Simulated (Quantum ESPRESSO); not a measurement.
# CuCl (P6_3mc) in Quantum ESPRESSO: equation of state

How stiff is CuCl in PBEsol, and what volume does it want? The cell is scaled to several volumes.

Everything below comes from runs of Quantum ESPRESSO 7.5. Logs are shortened: lines on timing, memory, paths and dates and some standing lists are left out, and cuts for length are marked.

## Step 1: Starting point

Symmetry: P6_3mc, No. 186, hexagonal system. Conventional cell: a = 3.910 Å, b = 3.910 Å, c = 6.420 Å, α = 90.00°, β = 90.00°, γ = 120.00°. Around Cu (site symmetry 3m) lie 4 Cl at 2.38 to 2.47 Å. Around Cl (site symmetry 3m) lie 4 Cu at 2.38 to 2.47 Å.

## Step 2: Single point, PBEsol, 19.98 Å³/atom

File pw.in:

```
&CONTROL
  calculation = 'scf'
  prefix = 'pwscf'
  outdir = './tmp'
  pseudo_dir = './pseudo'
  tstress = .true.
  disk_io = 'nowf'
/
&SYSTEM
  ibrav = 0
  nat = 4
  ntyp = 2
  ecutwfc = 56
  ecutrho = 448
  nbnd = 36
  occupations = 'smearing'
  smearing = 'fd'
  degauss = 0.00367493
/
&ELECTRONS
  conv_thr = 8d-10
  electron_maxstep = 120
  mixing_beta = 0.5
/
ATOMIC_SPECIES
Cu    63.5460 cu_pbesol_v1.2.uspp.F.UPF
Cl    35.4500 cl_pbesol_v1.4.uspp.F.UPF
CELL_PARAMETERS angstrom
   3.8301816851    0.0000000000    0.0000000000
  -1.9150908425    3.3170346404    0.0000000000
   0.0000000000    0.0000000000    6.2889428180
ATOMIC_POSITIONS crystal
Cu     0.6666666667    0.3333333333    0.5000000000
Cu     0.3333333333    0.6666666667    0.0000000000
Cl     0.6666666667    0.3333333333    0.8850000000
Cl     0.3333333333    0.6666666667    0.3850000000
K_POINTS automatic
8 8 4 0 0 0
```

Potentials or basis: GBRV 1.5 PBEsol.

Run with:

```bash
OMP_NUM_THREADS=1 mpirun -n 2 pw.x -nk 2 -in pw.in > pw.out
```

pw.out:

```text
This program is part of the open-source Quantum ESPRESSO suite
     for quantum simulation of materials; please cite
[... 13 lines left out ...]
     --------------------
     sticks:   dense  smooth     PW     G-vecs:    dense   smooth      PW
     Sum        1627     805    241                86343    30453    4807

     Using Slab Decomposition

     bravais-lattice index     =            0
     lattice parameter (alat)  =       7.2380  a.u.
     unit-cell volume          =     539.1922 (a.u.)^3
     number of atoms/cell      =            4
     number of atomic types    =            2
     number of electrons       =        52.00
     number of Kohn-Sham states=           36
     kinetic-energy cutoff     =      56.0000  Ry
     charge density cutoff     =     448.0000  Ry
     scf convergence threshold =      8.0E-10
     mixing beta               =       0.5000
     number of iterations used =            8  plain     mixing
     Exchange-correlation= SLA  PW   PSX  PSC
                           (   1   4  10   8   0   0   0)

     celldm(1)=   7.237994  celldm(2)=   0.000000  celldm(3)=   0.000000
     celldm(4)=   0.000000  celldm(5)=   0.000000  celldm(6)=   0.000000

     crystal axes: (cart. coord. in units of alat)
               a(1) = (   1.000000   0.000000   0.000000 )
               a(2) = (  -0.500000   0.866025   0.000000 )
               a(3) = (   0.000000   0.000000   1.641944 )

     reciprocal axes: (cart. coord. in units 2 pi/alat)
               b(1) = (  1.000000  0.577350 -0.000000 )
               b(2) = (  0.000000  1.154701  0.000000 )
               b(3) = (  0.000000 -0.000000  0.609034 )

     PseudoPot. # 1 for Cu read from file:
     cu_pbesol_v1.2.uspp.F.UPF
     Pseudo is Ultrasoft + core correction, Zval = 19.0
     Generated by new atomic code, or converted to UPF format
     Using radial grid of  867 points,  6 beta functions with:
                l(1) =   0
                l(2) =   0
                l(3) =   1
                l(4) =   1
                l(5) =   2
                l(6) =   2
     Q(r) pseudized with  8 coefficients,  rinner =    1.150   1.150   1.150
                                                       1.150   1.150

     PseudoPot. # 2 for Cl read from file:
     cl_pbesol_v1.4.uspp.F.UPF
     Pseudo is Ultrasoft + core correction, Zval =  7.0
     Generated by new atomic code, or converted to UPF format
     Using radial grid of  909 points,  6 beta functions with:
                l(1) =   0
                l(2) =   0
                l(3) =   1
                l(4) =   1
                l(5) =   2
                l(6) =   2
     Q(r) pseudized with  8 coefficients,  rinner =    1.300   1.300   1.300
                                                       1.300   1.300

     atomic species   valence    mass     pseudopotential
     Cu               19.00    63.54600     Cu( 1.00)
     Cl                7.00    35.45000     Cl( 1.00)

     12 Sym. Ops. (no inversion) found ( 6 have fractional translation)

   Cartesian axes

     site n.     atom                  positions (alat units)
         1        Cu     tau(   1) = (   0.5000000   0.2886751   0.8209719  )
         2        Cu     tau(   2) = (  -0.0000000   0.5773503   0.0000000  )
         3        Cl     tau(   3) = (   0.5000000   0.2886751   1.4531202  )
         4        Cl     tau(   4) = (  -0.0000000   0.5773503   0.6321483  )

     number of k points=    30  Fermi-Dirac smearing, width (Ry)=  0.0037
                       cart. coord. in units 2pi/alat
        k(    1) = (   0.0000000   0.0000000   0.0000000), wk =   0.0078125
        k(    2) = (   0.0000000   0.0000000   0.1522586), wk =   0.0156250
        k(    3) = (   0.0000000   0.0000000  -0.3045171), wk =   0.0078125
        k(    4) = (   0.0000000   0.1443376   0.0000000), wk =   0.0468750
        k(    5) = (   0.0000000   0.1443376   0.1522586), wk =   0.0937500
        k(    6) = (   0.0000000   0.1443376  -0.3045171), wk =   0.0468750
[... 22 lines left out ...]
        k(   29) = (   0.2500000   0.5773503   0.1522586), wk =   0.0937500
        k(   30) = (   0.2500000   0.5773503  -0.3045171), wk =   0.0468750

     Dense  grid:    86343 G-vectors     FFT dimensions: (  50,  50,  90)

     Smooth grid:    30453 G-vectors     FFT dimensions: (  36,  36,  60)

     Initial potential from superposition of free atoms

     starting charge      50.0000, renormalised to      52.0000

     negative rho (up, down):  3.154E-02 0.000E+00
     Starting wfcs are   34 randomized atomic wfcs +    2 random wfcs

     Self-consistent Calculation

     iteration #  1     ecut=    56.00 Ry     beta= 0.50
     Davidson diagonalization with overlap
     ethr =  1.00E-02,  avg # of iterations =  8.1

     negative rho (up, down):  2.950E-02 0.000E+00

     total energy              =    -872.28681041 Ry
     estimated scf accuracy    <       2.36604123 Ry

     iteration #  2     ecut=    56.00 Ry     beta= 0.50
     Davidson diagonalization with overlap
     ethr =  4.55E-03,  avg # of iterations =  3.1

     negative rho (up, down):  2.915E-02 0.000E+00

     total energy              =    -873.12506566 Ry
     estimated scf accuracy    <       3.81828107 Ry
[... 34 lines left out ...]
     total energy              =    -873.53413840 Ry
     estimated scf accuracy    <       0.00387728 Ry

     iteration #  7     ecut=    56.00 Ry     beta= 0.50
     Davidson diagonalization with overlap
     ethr =  7.46E-06,  avg # of iterations =  3.2

     negative rho (up, down):  2.843E-02 0.000E+00

     total energy              =    -873.53435584 Ry
     estimated scf accuracy    <       0.00066942 Ry

     iteration #  8     ecut=    56.00 Ry     beta= 0.50
     Davidson diagonalization with overlap
     c_bands:  1 eigenvalues not converged
     ethr =  1.29E-06,  avg # of iterations =  5.8

     negative rho (up, down):  2.837E-02 0.000E+00

     total energy              =    -873.53453428 Ry
     estimated scf accuracy    <       0.00066768 Ry

     iteration #  9     ecut=    56.00 Ry     beta= 0.50
     Davidson diagonalization with overlap
     ethr =  1.28E-06,  avg # of iterations =  2.0

     negative rho (up, down):  2.837E-02 0.000E+00

     total energy              =    -873.53464550 Ry
     estimated scf accuracy    <       0.00000212 Ry

     iteration # 10     ecut=    56.00 Ry     beta= 0.50
     Davidson diagonalization with overlap
     ethr =  4.08E-09,  avg # of iterations =  6.3
[... 42 lines left out ...]
     iteration # 15     ecut=    56.00 Ry     beta= 0.50
     Davidson diagonalization with overlap
     ethr =  1.62E-10,  avg # of iterations =  3.4

     negative rho (up, down):  2.835E-02 0.000E+00

     total energy              =    -873.53465155 Ry
     estimated scf accuracy    <       0.00000001 Ry

     iteration # 16     ecut=    56.00 Ry     beta= 0.50
     Davidson diagonalization with overlap
     ethr =  2.57E-11,  avg # of iterations =  4.3

     negative rho (up, down):  2.835E-02 0.000E+00

     End of self-consistent calculation

          k = 0.0000 0.0000 0.0000 (  3803 PWs)   bands (ev):

  -103.7713-103.7713 -61.3720 -61.3720 -61.3719 -61.3719 -61.3640 -61.3635
   -10.0075  -9.5669   0.4180   1.9557   1.9557   2.0072   2.0072   2.2081
     5.3633   5.3633   5.5668   5.5668   5.6448   6.5001   6.5001   6.7443
     6.9932   6.9932   7.4161   9.5116  13.4988  13.4988  13.6149  13.6886
    14.4860  14.4860  16.9242  16.9242

          k = 0.0000 0.0000 0.1523 (  3826 PWs)   bands (ev):

  -103.7713-103.7713 -61.3720 -61.3720 -61.3719 -61.3719 -61.3639 -61.3636
    -9.9468  -9.6356   0.6288   1.8675   1.9614   1.9614   1.9977   1.9977
     5.4001   5.4001   5.5460   5.5460   5.7890   6.4702   6.5624   6.5624
     6.9130   6.9130   8.0925   9.4739  13.1227  13.1398  13.5437  13.5437
    14.2130  14.2130  17.4073  17.4073

          k = 0.0000 0.0000-0.3045 (  3808 PWs)   bands (ev):
[... 65 lines left out ...]
  -103.7713-103.7713 -61.3723 -61.3722 -61.3721 -61.3720 -61.3638 -61.3636
    -9.6068  -9.4506   0.4958   0.7119   1.5766   1.8905   2.0228   2.1173
     5.2554   5.4599   5.4713   5.5872   5.6063   5.7969   5.8948   6.0240
     6.3602   6.3807   9.8662  10.8530  11.8525  12.3696  14.1780  14.4953
    14.5565  16.3330  16.4879  18.3001

          k = 0.0000 0.4330-0.3045 (  3816 PWs)   bands (ev):

  -103.7713-103.7713 -61.3723 -61.3723 -61.3720 -61.3720 -61.3637 -61.3637
    -9.5286  -9.5286   0.4934   0.4934   1.9550   1.9550   1.9601   1.9601
     5.4197   5.4197   5.5188   5.5188   5.7302   5.7302   6.1121   6.1121
     6.2034   6.2034  10.2400  10.2400  12.1121  12.1121  14.0997  14.0997
    15.2932  15.2932  17.5211  17.5211

          k = 0.0000-0.5774 0.0000 (  3794 PWs)   bands (ev):

  -103.7713-103.7713 -61.3723 -61.3723 -61.3721 -61.3720 -61.3638 -61.3636
    -9.5535  -9.4102   0.4268   0.7539   1.4858   1.8546   2.0064   2.0518
     5.2447   5.3356   5.4981   5.5291   5.5804   5.6398   5.8366   5.8487
     6.3306   6.3423  10.2512  10.8093  11.6058  12.6752  14.1435  14.3623
    15.2382  17.0061  17.8104  19.0790

          k = 0.0000-0.5774 0.1523 (  3818 PWs)   bands (ev):

  -103.7713-103.7713 -61.3723 -61.3723 -61.3721 -61.3720 -61.3638 -61.3637
    -9.5316  -9.4302   0.3400   0.5690   1.7044   1.8820   2.0214   2.0800
     5.3370   5.4247   5.5120   5.5530   5.5698   5.6014   5.8735   5.9244
     6.2705   6.2907   9.9917  10.7538  12.0907  12.1277  14.4756  14.4816
    14.4959  16.7857  17.2586  19.2026

          k = 0.0000-0.5774-0.3045 (  3820 PWs)   bands (ev):

  -103.7713-103.7713 -61.3723 -61.3723 -61.3720 -61.3720 -61.3637 -61.3637
    -9.4800  -9.4800   0.3435   0.3435   1.9502   1.9502   2.0113   2.0113
     5.4797   5.4797   5.5491   5.5491   5.5557   5.5557   6.0808   6.0808
     6.1008   6.1008  10.1939  10.1939  12.1264  12.1264  14.2747  14.2747
    15.4279  15.4279  18.0145  18.0145

          k = 0.1250 0.2165 0.0000 (  3821 PWs)   bands (ev):

  -103.7713-103.7713 -61.3721 -61.3721 -61.3720 -61.3719 -61.3639 -61.3635
    -9.8509  -9.4898   0.7066   1.3684   1.4538   1.9066   1.9938   2.2082
     5.2522   5.3334   5.4761   5.5891   5.6964   6.0382   6.1719   6.3895
     6.6270   6.7452   8.8407  10.7110  12.4962  12.8259  13.8230  14.0576
    14.4861  15.3348  15.9480  16.3691

          k = 0.1250 0.2165 0.1523 (  3827 PWs)   bands (ev):

  -103.7713-103.7713 -61.3721 -61.3721 -61.3720 -61.3719 -61.3639 -61.3636
    -9.8002  -9.5449   0.7551   1.2385   1.5968   1.8866   1.9765   2.1299
     5.3145   5.3800   5.5248   5.5559   5.7495   6.0900   6.2188   6.3347
     6.5436   6.6621   9.1873  10.6774  12.2934  12.5260  13.4853  13.9462
    14.4452  15.0852  16.6895  16.7235
[... 91 lines left out ...]
  -103.7713-103.7713 -61.3723 -61.3723 -61.3722 -61.3721 -61.3637 -61.3637
    -9.4698  -9.4267   0.6529   0.7552   1.2583   1.5306   1.9420   2.0824
     5.2330   5.3479   5.3944   5.4263   5.7046   5.7332   5.8339   5.9505
     6.0527   6.2066  11.0303  11.6035  11.9996  12.6720  13.2812  13.6813
    15.7093  16.3942  16.9419  17.4997

          k = 0.2500 0.5774-0.3045 (  3800 PWs)   bands (ev):

  -103.7713-103.7713 -61.3723 -61.3723 -61.3721 -61.3721 -61.3637 -61.3637
    -9.4469  -9.4469   0.5748   0.5748   1.3761   1.3761   2.1741   2.1741
     5.2916   5.2916   5.5595   5.5595   5.6992   5.6992   5.8408   5.8408
     6.1419   6.1419  11.0911  11.0911  12.5604  12.5604  13.0673  13.0673
    15.8210  15.8210  17.3282  17.3282

     the Fermi energy is     7.2432 ev

!    total energy              =    -873.53465156 Ry
     estimated scf accuracy    <          1.7E-10 Ry
     smearing contrib. (-TS)   =      -0.00001029 Ry
     internal energy E=F+TS    =    -873.53464127 Ry

     The total energy is F=E-TS. E is the sum of the following terms:
     one-electron contribution =    -778.73620862 Ry
     hartree contribution      =     408.53586372 Ry
     xc contribution           =     -95.65298970 Ry
     ewald contribution        =    -407.68130666 Ry

     convergence has been achieved in  16 iterations

     Computing stress (Cartesian axis) and pressure

     negative rho (up, down):  2.835E-02 0.000E+00
          total   stress  (Ry/bohr**3)                   (kbar)     P=      -37.31
  -0.00023552   0.00000000  -0.00000000          -34.65        0.00       -0.00
   0.00000000  -0.00023552  -0.00000000            0.00      -34.65       -0.00
  -0.00000000  -0.00000000  -0.00028991           -0.00       -0.00      -42.65

=------------------------------------------------------------------------------=
   JOB DONE.
=------------------------------------------------------------------------------=
```

It took 69 s on 2 MPI ranks of Arm Neoverse V2, shared host; peak memory 0.48 GiB.

Results:

```
Free energy            : -11885.0444 eV
Pressure               : -3.7 GPa
Band gap on the k mesh : 0.42 eV, direct
```

## Step 3: Single point, PBEsol, 20.40 Å³/atom

pw.in, as its differences from that of step 2:

```diff
@@ -28,5 +28,5 @@
 CELL_PARAMETERS angstrom
-   3.8301816851    0.0000000000    0.0000000000
-  -1.9150908425    3.3170346404    0.0000000000
-   0.0000000000    0.0000000000    6.2889428180
+   3.8571556843    0.0000000000    0.0000000000
+  -1.9285778421    3.3403948089    0.0000000000
+   0.0000000000    0.0000000000    6.3332326069
 ATOMIC_POSITIONS crystal
```

Potentials or basis: GBRV 1.5 PBEsol.

Run with:

```bash
OMP_NUM_THREADS=1 mpirun -n 2 pw.x -nk 2 -in pw.in > pw.out
```

It took 96 s on 2 MPI ranks of Arm Neoverse V2, shared host; peak memory 0.5 GiB.

It converged, with:

```
Free energy            : -11885.0018 eV
Pressure               : -4.6 GPa
Band gap on the k mesh : 0.39 eV, direct
```

## Step 4: Single point, PBEsol, 20.83 Å³/atom

pw.in, as its differences from that of step 3:

```diff
@@ -28,5 +28,5 @@
 CELL_PARAMETERS angstrom
-   3.8571556843    0.0000000000    0.0000000000
-  -1.9285778421    3.3403948089    0.0000000000
-   0.0000000000    0.0000000000    6.3332326069
+   3.8837575986    0.0000000000    0.0000000000
+  -1.9418787993    3.3634327425    0.0000000000
+   0.0000000000    0.0000000000    6.3769114534
 ATOMIC_POSITIONS crystal
```

Run with:

```bash
OMP_NUM_THREADS=1 mpirun -n 2 pw.x -nk 2 -in pw.in > pw.out
```

Run time: 72 s. Hardware: 2 MPI ranks of Arm Neoverse V2, shared host; peak memory 0.5 GiB.

The run converged. Its results:

```
Free energy            : -11884.9509 eV
Pressure               : -5.3 GPa
Band gap on the k mesh : 0.36 eV, direct
```

## Step 5: Single point, PBEsol, 21.25 Å³/atom

pw.in, as its differences from that of step 4:

```diff
@@ -28,5 +28,5 @@
 CELL_PARAMETERS angstrom
-   3.8837575986    0.0000000000    0.0000000000
-  -1.9418787993    3.3634327425    0.0000000000
-   0.0000000000    0.0000000000    6.3769114534
+   3.9100000000    0.0000000000    0.0000000000
+  -1.9550000000    3.3861593288    0.0000000000
+   0.0000000000    0.0000000000    6.4200000000
 ATOMIC_POSITIONS crystal
```

Run with:

```bash
OMP_NUM_THREADS=1 mpirun -n 2 pw.x -nk 2 -in pw.in > pw.out
```

It took 71 s on 2 MPI ranks of Arm Neoverse V2, shared host; peak memory 0.52 GiB.

The run converged. Its results:

| Item | Value |
| --- | --- |
| Free energy | -11884.8927 eV |
| Pressure | -6.0 GPa |
| Band gap on the k mesh | 0.33 eV, direct |

## Step 6: Single point, PBEsol, 21.68 Å³/atom

pw.in, as its differences from that of step 5:

```diff
@@ -28,5 +28,5 @@
 CELL_PARAMETERS angstrom
-   3.9100000000    0.0000000000    0.0000000000
-  -1.9550000000    3.3861593288    0.0000000000
-   0.0000000000    0.0000000000    6.4200000000
+   3.9358947944    0.0000000000    0.0000000000
+  -1.9679473972    3.4085848786    0.0000000000
+   0.0000000000    0.0000000000    6.4625177954
 ATOMIC_POSITIONS crystal
```

Potentials or basis: GBRV 1.5 PBEsol.

Run with:

```bash
OMP_NUM_THREADS=1 mpirun -n 2 pw.x -nk 2 -in pw.in > pw.out
```

It took 72 s on 2 MPI ranks of Arm Neoverse V2, shared host; peak memory 0.52 GiB.

It converged, with:

```
Free energy            : -11884.8284 eV
Pressure               : -6.5 GPa
Band gap on the k mesh : 0.30 eV, direct
```

[end of part 1 of 2]
